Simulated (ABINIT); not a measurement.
# AgAu (P-6m2) in ABINIT: phonons with LDA

Aim: the phonons of AgAu with LDA.

Everything below comes from runs of ABINIT 10.8.3 (patched build). Logs are shortened: lines on timing, memory, paths and dates and some standing lists are left out, and cuts for length are marked. The log counts tension as positive stress, the text compression.

**1. The crystal as given**

It takes space group P-6m2 (No. 187, hexagonal). Conventional cell: a = 2.935 Å, b = 2.935 Å, c = 4.697 Å, α = 90.00°, β = 90.00°, γ = 120.00°. Au (site symmetry -6m2) has 6 Ag at 2.90 Å and 6 Au at 2.94 Å as nearest neighbours. Ag (site symmetry -6m2) is surrounded by 6 Au at 2.90 Å and 6 Ag at 2.94 Å.

The cell comes from a database or a generator and needn't be the stable form of this composition.

**2. Phonons, LDA**

run.abi reads:

```
# Datasets
ndtset 2

# Pseudopotentials
pp_dirpath "./"
pseudos "Au.upf, Ag.upf"

# Structure
acell 3*1.0 Angstrom
rprim
     2.9351665953     0.0000000000     0.0000000000
    -1.4675832977     2.5419288359     0.0000000000
     0.0000000000     0.0000000000     4.6969050500
ntypat 2
znucl 79 47
natom 2
typat 1 2
xred
            2/3            1/3            0.0
            0.0            0.0            1/2

# Plane-wave basis
ecut 40.0

# k points
ngkpt 12 12 8
nshiftk 1
shiftk 0.0 0.0 0.0

# Exchange and correlation
ixc 7

# Bands and occupations
nband 27
occopt 4
tsmear 0.00499791

# SCF cycle
nstep 80

# Output
prteig 0
prtebands 0
prtwf 0
prtden 0
prtpot 0

# Dataset 1: ground state
kptopt1 1
tolvrs1 1.0e-15
prtwf1 1
tolwfr1 1.0e-14
nbdbuf1 4
nline1 6

# Dataset 2: response at q = 0 to atomic displacements
rfphon2 1
rfatpol2 1 2
rfdir2 1 1 1
getwfk2 1
kptopt2 2
nqpt2 1
qpt2 0.0 0.0 0.0
tolvrs2 1.0e-8
```

mrgddb.in reads:

```
merged_DDB
AgAu
2
runo_DS1_DDB
runo_DS2_DDB
```

anaddb.abi reads:

```
ddb_filepath "merged_DDB"
output_file "anaddb.abo"
outdata_prefix "ana"
asr 1
chneut 0
dipdip 0
dieflag 0
enunit 0
eivec 1
nph1l 1
qph1l 0.0 0.0 0.0 1.0
```

Potentials or basis: PseudoDojo NC SR LDA v0.4.1 standard.

On the command line:

```console
$ mpirun --bind-to none -np 4 abinit run.abi > log 2>&1
$ mrgddb < mrgddb.in > mrgddb.log 2>&1
$ anaddb anaddb.abi > anaddb.log 2>&1
```

run.abo:

```text
.Version 10.8.3 of ABINIT
 DATASET    1 : space group P-6 m 2 (#187); Bravais hP (primitive hexag.)
================================================================================
 Values of the parameters that define the memory need for DATASET  1.
     intxc =       0    ionmov =       0      iscf =       7    lmnmax =       7
     lnmax =       7     mgfft =      54  mpssoang =       4    mqgrid =    3001
     natom =       2  nloc_mem =       1    nspden =       1   nspinor =       1
    nsppol =       1      nsym =      12    n1xccc =    2501    ntypat =       2
    occopt =       4   xclevel =       1
       mpw =        2889          nfft =       55296          nkpt =          95
================================================================================
================================================================================

 DATASET    2 : space group P-6 m 2 (#187); Bravais hP (primitive hexag.)
================================================================================
 Values of the parameters that define the memory need for DATASET  2 (RF).
     intxc =       0      iscf =       7    lmnmax =       7     lnmax =       7
     mgfft =      54  mpssoang =       4    mqgrid =    3001     natom =       2
  nloc_mem =       1    nspden =       1   nspinor =       1    nsppol =       1
      nsym =      12    n1xccc =    2501    ntypat =       2    occopt =       4
   xclevel =       1
      nfft =       55296          nkpt =         580
================================================================================
================================================================================

--------------------------------------------------------------------------------
------------- Echo of variables that govern the present computation ------------
--------------------------------------------------------------------------------
 -outvars: echo values of preprocessed input variables --------
            acell      1.8897261259E+00  1.8897261259E+00  1.8897261259E+00 Bohr
              amu      1.96966540E+02  1.07868200E+02
             ecut      4.00000000E+01 Hartree
           getwfk1          0
           getwfk2          1
                       outvar_i_n : Printing only first  50 k-points.
              ixc           7
           jdtset        1    2
                       outvar_i_n : Printing only first  50 k-points.
           kptopt1          1
           kptopt2          2
         kptrlatt       12    0    0      0   12    0      0    0    8
          kptrlen      6.65599320E+01
            natom           2
            nband1         27
            nband2         27
           nbdbuf1          4
           nbdbuf2          2
           ndtset           2
            ngfft          32      32      54
             nkpt1         95
             nkpt2        580
            nline1          6
            nline2          4
             nqpt1          0
             nqpt2          1
            nstep          80
             nsym          12
           ntypat           2
                       prtocc : prtvol=0, do not print more k-points.
                       prtocc : prtvol=0, do not print more k-points.
           occopt           4
        optdriver1          0
        optdriver2          1
           prtden           0
        prtebands           0
           prteig           0
            prtwf1          1
            prtwf2          0
           rfphon1          0
           rfphon2          1
            rprim      2.9351665953E+00  0.0000000000E+00  0.0000000000E+00
                      -1.4675832977E+00  2.5419288359E+00  0.0000000000E+00
                       0.0000000000E+00  0.0000000000E+00  4.6969050500E+00
          spgroup         187
           tolvrs1     1.00000000E-15
           tolvrs2     1.00000000E-08
           tolwfr1     1.00000000E-14
           tolwfr2     0.00000000E+00
           tsmear      4.99791000E-03 Hartree
            typat      1  2
                       outvars : Printing only first  50 k-points.
           xangst      1.4675832976E+00  8.4730961197E-01  0.0000000000E+00
                       0.0000000000E+00  0.0000000000E+00  2.3484525250E+00
            xcart      2.7733304995E+00  1.6011831105E+00  0.0000000000E+00
                       0.0000000000E+00  0.0000000000E+00  4.4379320919E+00
             xred      6.6666666667E-01  3.3333333333E-01  0.0000000000E+00
                       0.0000000000E+00  0.0000000000E+00  5.0000000000E-01
            znucl       79.00000   47.00000

[... 138 lines left out ...]
   0.08293    0.16801    0.24038    0.24038    0.24143    0.25521    0.25521    0.26224
   0.26224    0.31571    0.31571    0.38891    0.53299    0.95021    1.03768    1.04591
   1.04678    1.04678    1.15477
      occupation numbers for kpt#   1
   2.00000    2.00000    2.00000    2.00000    2.00000    2.00000    2.00000    2.00000
   2.00000    2.00000    2.00000    2.00000    2.00000    2.00000    2.00000    2.00000
   2.00000    2.00000    2.00000    2.00321    0.00000    0.00000    0.00000    0.00000
   0.00000    0.00000    0.00000
 prteigrs : prtvol=0 or 1, do not print more k-points.

--- !EnergyTerms
iteration_state     : {dtset: 1, }
comment             : Components of total free energy in Hartree
kinetic             :  9.53316638237985E+01
hartree             :  6.25267979898082E+01
xc                  : -4.81426851908563E+01
Ewald energy        : -2.12410659906467E+02
psp_core            :  9.64202782513634E+00
local_psp           : -2.09444677551991E+02
non_local_psp       : -4.27488163184672E-02
internal            : -3.02540281826890E+02
'-kT*entropy'       :  4.00086915816146E-05
total_energy        : -3.02540241818198E+02
total_energy_eV     : -8.23253937506749E+03
band_energy         : -2.70945773490428E+01
...

 Cartesian components of stress tensor (hartree/bohr^3)
  sigma(1 1)=  3.45030547E-04  sigma(3 2)=  0.00000000E+00
  sigma(2 2)=  3.45030546E-04  sigma(3 1)=  0.00000000E+00
  sigma(3 3)=  2.96783277E-04  sigma(2 1)=  8.08779970E-13

-Cartesian components of stress tensor (GPa)         [Pressure= -9.6780E+00 GPa]
- sigma(1 1)=  1.01511492E+01  sigma(3 2)=  0.00000000E+00
- sigma(2 2)=  1.01511491E+01  sigma(3 1)=  0.00000000E+00
- sigma(3 3)=  8.73166547E+00  sigma(2 1)=  2.37951282E-08

================================================================================
== DATASET  2 ==================================================================

--- !DatasetInfo
iteration_state: {dtset: 2, }
dimensions: {natom: 2, nkpt: 580, mband: 27, nsppol: 1, nspinor: 1, nspden: 1, mpw: 2889, }
cutoff_energies: {ecut:  40.0, pawecutdg:  -1.0, }
electrons: {nelect:   3.80000000E+01, charge:   0.00000000E+00, occopt:   4.00000000E+00, tsmear:   4.99791000E-03, }
meta: {optdriver: 1, rfphon: 1, }
...

 mkfilename : getwfk/=0, take file _WFK from output of DATASET   1.

 Exchange-correlation functional for the present dataset will be:
  LDA: Perdew-Wang 92 LSD fit to Ceperley-Alder data - ixc=7
  J.P.Perdew and Y.Wang, PRB 45, 13244 (1992)

 Real(R)+Recip(G) space primitive vectors, cartesian coordinates (Bohr,Bohr^-1):
 R(1)=  5.5466610  0.0000000  0.0000000  G(1)=  0.1802886  0.1040897  0.0000000
 R(2)= -2.7733305  4.8035493  0.0000000  G(2)=  0.0000000  0.2081794  0.0000000
 R(3)=  0.0000000  0.0000000  8.8758642  G(3)=  0.0000000  0.0000000  0.1126651
 Unit cell volume ucvol=  2.3648551E+02 bohr^3
 Angles (23,13,12)=  9.00000000E+01  9.00000000E+01  1.20000000E+02 degrees
 setup1 : take into account q-point for computing boxcut.

 getcut: wavevector=  0.0000  0.0000  0.0000  ngfft=  32  32  54
         ecut(hartree)=     40.000   => boxcut(ratio)=   2.02639
--------------------------------------------------------------------------------

 ==>  initialize data related to q vector <==

 The list of irreducible perturbations for this q vector is:
    1)    idir= 1    ipert=   1
    2)    idir= 3    ipert=   1
    3)    idir= 1    ipert=   2
    4)    idir= 3    ipert=   2

================================================================================

 The perturbation idir=   2  ipert=   1 is
 symmetric of a previously calculated perturbation.
 So, its SCF calculation is not needed.

 The perturbation idir=   2  ipert=   2 is
 symmetric of a previously calculated perturbation.
 So, its SCF calculation is not needed.

--------------------------------------------------------------------------------
 Perturbation wavevector (in red.coord.)   0.000000  0.000000  0.000000
 Perturbation : displacement of atom   1   along direction   1
 Found     2 symmetries that leave the perturbation invariant.
 symkpt : the number of k-points, thanks to the symmetries,
 is reduced to   370 .
[... 168 lines left out ...]
 2DEtotal=    0.4580427384E+01 Ha. Also 2DEtotal=    0.124639778719E+03 eV
    (2DErelax=   -1.8053932414E+04 Ha. 2DEnonrelax=    1.8058512842E+04 Ha)
    (  non-var. 2DEtotal :    4.5804110507E+00 Ha)

================================================================================

 ---- first-order wavefunction calculations are completed ----

 ==> Compute Derivative Database <==

  Dynamical matrix, in cartesian coordinates,
   if specified in the inputs, asr has been imposed
     j1       j2             matrix element
  dir pert dir pert     real part    imaginary part

   1    1   1    1         0.0085550418        -0.0000000000
   1    1   1    2        -0.0085550418         0.0000000000

   2    1   2    1         0.0085550418        -0.0000000000
   2    1   2    2        -0.0085550418         0.0000000000
[... 10 lines left out ...]
   3    2   3    1        -0.0581200698        -0.0000000000
   3    2   3    2         0.0581200698         0.0000000000

  Phonon wavevector (reduced coordinates) :  0.00000  0.00000  0.00000
 Phonon energies in Hartree :
   0.000000E+00  0.000000E+00  0.000000E+00  2.594894E-04  2.594894E-04
   6.763512E-04
 Phonon frequencies in cm-1    :
   0.000000E+00  0.000000E+00  0.000000E+00  5.695133E+01  5.695133E+01
   1.484419E+02

== END DATASET(S) ==============================================================
================================================================================

 -outvars: echo values of variables after computation  --------
            acell      1.8897261259E+00  1.8897261259E+00  1.8897261259E+00 Bohr
           etotal1    -3.0254024182E+02
           etotal2     4.5804273840E+00
            fcart1    -3.0340835050E-29  1.7517289282E-29 -0.0000000000E+00
                       3.0340835050E-29 -1.7517289282E-29 -0.0000000000E+00
            fcart2     0.0000000000E+00  0.0000000000E+00  0.0000000000E+00
                       0.0000000000E+00  0.0000000000E+00  0.0000000000E+00
            rprim      2.9351665953E+00  0.0000000000E+00  0.0000000000E+00
                      -1.4675832977E+00  2.5419288359E+00  0.0000000000E+00
                       0.0000000000E+00  0.0000000000E+00  4.6969050500E+00
           strten1     3.4503054707E-04  3.4503054608E-04  2.9678327707E-04
                       0.0000000000E+00  0.0000000000E+00  8.0877996958E-13
           strten2     0.0000000000E+00  0.0000000000E+00  0.0000000000E+00
                       0.0000000000E+00  0.0000000000E+00  0.0000000000E+00
           xangst      1.4675832976E+00  8.4730961197E-01  0.0000000000E+00
                       0.0000000000E+00  0.0000000000E+00  2.3484525250E+00
             xred      6.6666666667E-01  3.3333333333E-01  0.0000000000E+00
                       0.0000000000E+00  0.0000000000E+00  5.0000000000E-01
 Calculation completed.
```

Wall time 10 min (4 MPI ranks of Intel Xeon 6975P-C (Granite Rapids), shared host); peak memory 1.6 GiB.

What came out:

- Free energy: -8232.5394 eV
- Pressure: -9.7 GPa
- Band gap on the k mesh: none (metal or under the smearing width)
- Highest phonon frequency at Γ: 148 cm⁻¹

Phonon frequencies in cm⁻¹ (negative: imaginary):
```
              q point      frequencies
(0.000, 0.000, 0.000)  0 0 0 57 57 148
```

Caveat: the cell is more than 3 GPa from zero pressure, which shifts response properties. Spin-orbit coupling is left out, which matters for the levels of Au.
